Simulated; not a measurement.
Crystal: NiI2.

```xyz
3
Lattice="1.9460 1.1235 6.5447 -1.9460 1.1235 6.5447 0.0000 -2.2470 6.5447" Properties=species:S:1:pos:R:3 pbc="T T T"
I     0.0000    0.0000   14.7255
I     0.0000    0.0000    4.9085
Ni    0.0000    0.0000    0.0000
```

Program: an electronic-structure code. Alike in all runs: task single point; potentials or basis built-in PAW; spin collinear, ferromagnetic start; cell as given; k mesh 5 × 5 × 5; cutoff (eV) 500; smearing fermi-dirac 0.05 eV.

Q: Order these runs on this cell by their band gap on the k mesh, lowest first.
A. level r2SCAN0 form with a typed share of exact exchange; share of exact exchange 0.15
B. level r2SCAN0 form with a typed share of exact exchange; share of exact exchange 0.5
C. level r2SCAN0 form with a typed share of exact exchange; share of exact exchange 0.35
D. level r2SCAN0 form with a typed share of exact exchange; share of exact exchange 0
E. level r2SCAN0; share of exact exchange 0.25

A: D (0.81 eV), A (2.33 eV), E (3.39 eV), C (4.47 eV), B (5.90 eV).

Caveats: the magnetic or orbital state may not be the lowest; odd divisions of the mesh miss points on the zone boundary, where band edges often lie, so the gap on the mesh can be too wide; spin-orbit coupling is left out, which moves the levels of the heavy elements.

A k mesh can miss the band edges.

Time and hardware: 5 timed runs behind this (inputs of 3 atoms) took 19 s to 4.4 min of wall time each (median 3.7 min), on 2 threads of Arm Neoverse V2. For example: r2SCAN0 single point, 4 min. Launch command: `dft run input.yaml --threads 2 --pin off --max-ram 5632MiB --backend cpu --events-out ev --progress --plain --runs-dir out`. The hosts were shared, so the times are rough. The program was a development build.
